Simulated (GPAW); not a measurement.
Write an ASE script for GPAW 26.7.0 that does the following.

| Property | Result |
| --- | --- |
| Task | equation of state |
| Functional | RPBE |
| Dispersion | D3(BJ) |
| Potentials or basis | the program's PAW data sets (release 1.2.1) made for this functional |
| Cutoff | 600 eV |
| Basis | pw |
| k mesh | 6 × 6 × 6 |
| Occupations | fermi-dirac, width 0.05 eV |
| Spin | no spin polarisation |
| Maxiter | 150 |
| Eos scales | [0.94, 0.96, 0.98, 1.0, 1.02, 1.04, 1.06] |

The structure of InAs lies in InAs.cif:

```cif
data_InAs
_cell_length_a 6.03600000
_cell_length_b 6.03600000
_cell_length_c 6.03600000
_cell_angle_alpha 90.00000000
_cell_angle_beta 90.00000000
_cell_angle_gamma 90.00000000
_space_group_name_H-M_alt 'F-43m'
_space_group_name_Hall 'F -4 2 3'
_space_group_IT_number 216
loop_
_space_group_symop_operation_xyz
'x,y,z'
'y,-x,-z'
'-x,-y,z'
'-y,x,-z'
'x,-y,-z'
'y,x,z'
'-x,y,-z'
'-y,-x,z'
'z,x,y'
'-z,y,-x'
'z,-x,-y'
'-z,-y,x'
'-z,x,-y'
'z,y,x'
'-z,-x,y'
'z,-y,-x'
'y,z,x'
'-x,-z,y'
'-y,z,-x'
'x,-z,-y'
'-y,-z,x'
'x,z,y'
'y,-z,-x'
'-x,z,-y'
'x,y+1/2,z+1/2'
'y,-x+1/2,-z+1/2'
'-x,-y+1/2,z+1/2'
'-y,x+1/2,-z+1/2'
'x,-y+1/2,-z+1/2'
'y,x+1/2,z+1/2'
'-x,y+1/2,-z+1/2'
'-y,-x+1/2,z+1/2'
'z,x+1/2,y+1/2'
'-z,y+1/2,-x+1/2'
'z,-x+1/2,-y+1/2'
'-z,-y+1/2,x+1/2'
'-z,x+1/2,-y+1/2'
'z,y+1/2,x+1/2'
'-z,-x+1/2,y+1/2'
'z,-y+1/2,-x+1/2'
'y,z+1/2,x+1/2'
'-x,-z+1/2,y+1/2'
'-y,z+1/2,-x+1/2'
'x,-z+1/2,-y+1/2'
'-y,-z+1/2,x+1/2'
'x,z+1/2,y+1/2'
'y,-z+1/2,-x+1/2'
'-x,z+1/2,-y+1/2'
'x+1/2,y,z+1/2'
'y+1/2,-x,-z+1/2'
'-x+1/2,-y,z+1/2'
'-y+1/2,x,-z+1/2'
'x+1/2,-y,-z+1/2'
'y+1/2,x,z+1/2'
'-x+1/2,y,-z+1/2'
'-y+1/2,-x,z+1/2'
'z+1/2,x,y+1/2'
'-z+1/2,y,-x+1/2'
'z+1/2,-x,-y+1/2'
'-z+1/2,-y,x+1/2'
'-z+1/2,x,-y+1/2'
'z+1/2,y,x+1/2'
'-z+1/2,-x,y+1/2'
'z+1/2,-y,-x+1/2'
'y+1/2,z,x+1/2'
'-x+1/2,-z,y+1/2'
'-y+1/2,z,-x+1/2'
'x+1/2,-z,-y+1/2'
'-y+1/2,-z,x+1/2'
'x+1/2,z,y+1/2'
'y+1/2,-z,-x+1/2'
'-x+1/2,z,-y+1/2'
'x+1/2,y+1/2,z'
'y+1/2,-x+1/2,-z'
'-x+1/2,-y+1/2,z'
'-y+1/2,x+1/2,-z'
'x+1/2,-y+1/2,-z'
'y+1/2,x+1/2,z'
'-x+1/2,y+1/2,-z'
'-y+1/2,-x+1/2,z'
'z+1/2,x+1/2,y'
'-z+1/2,y+1/2,-x'
'z+1/2,-x+1/2,-y'
'-z+1/2,-y+1/2,x'
'-z+1/2,x+1/2,-y'
'z+1/2,y+1/2,x'
'-z+1/2,-x+1/2,y'
'z+1/2,-y+1/2,-x'
'y+1/2,z+1/2,x'
'-x+1/2,-z+1/2,y'
'-y+1/2,z+1/2,-x'
'x+1/2,-z+1/2,-y'
'-y+1/2,-z+1/2,x'
'x+1/2,z+1/2,y'
'y+1/2,-z+1/2,-x'
'-x+1/2,z+1/2,-y'
loop_
_atom_site_label
_atom_site_type_symbol
_atom_site_symmetry_multiplicity
_atom_site_Wyckoff_symbol
_atom_site_fract_x
_atom_site_fract_y
_atom_site_fract_z
_atom_site_occupancy
In1 In 4 a 0.0000000000 0.0000000000 0.0000000000 1
As1 As 4 c 0.2500000000 0.2500000000 0.2500000000 1
```

The input as run:

run.py

```python
import spglib
from ase import Atoms
from ase.calculators.mixing import SumCalculator
from ase.eos import EquationOfState
from ase.io import Trajectory, read
from ase.units import GPa
from dftd3.ase import DFTD3
from gpaw import GPAW, PW

atoms = read('InAs.cif')
cell, positions, numbers = spglib.find_primitive(
    (atoms.cell[:], atoms.get_scaled_positions(), atoms.numbers), symprec=1e-4)
atoms = Atoms(numbers, cell=cell, scaled_positions=positions, pbc=True)

traj = Trajectory('eos.traj', 'w')
volumes, energies = [], []
for x in [0.94, 0.96, 0.98, 1.0, 1.02, 1.04, 1.06]:
    a = atoms.copy()
    a.set_cell(atoms.cell * x**(1 / 3), scale_atoms=True)
    calc = GPAW(mode=PW(600),
                xc='RPBE',
                kpts={'size': (6, 6, 6), 'gamma': True},
                occupations={'name': 'fermi-dirac', 'width': 0.05},
                nbands=18,
                convergence={'density': 1e-05, 'energy': 1e-05},
                maxiter=150,
                txt=f'eos-{x:.2f}.txt')
    a.calc = SumCalculator([calc, DFTD3(method='rpbe', damping='d3bj')])
    energies.append(a.get_potential_energy())
    volumes.append(a.get_volume())
    p = -a.get_stress()[:3].mean() / GPa
    calc.write(f'eos-{x:.2f}.gpw')
    traj.write(a)
    print(f'{x:.2f} {volumes[-1]:10.4f} A^3 {energies[-1]:14.6f} eV {p:9.3f} GPa', flush=True)

v0, e0, B = EquationOfState(volumes, energies, eos='birchmurnaghan').fit()
print(f'V0 = {v0:.4f} A^3, E0 = {e0:.6f} eV, B0 = {B / GPa:.2f} GPa')
```

Potentials or basis: the program's PAW data sets (release 1.2.1) made for this functional, pw.

The run is started by

```console
$ OMP_NUM_THREADS=1 python run.py
```

Results of the run:

```json
{
  "Equilibrium volume": "25.64 Å³/atom (rough: see the caveat)",
  "Bulk modulus": "67 GPa (rough)"
}
```

Caveat: the minimum lies near or beyond the end of the volumes run.

Wall time 53 s on 1 thread of AMD EPYC 7B13 (Zen 3), on a shared host, peak memory 0.23 GiB.
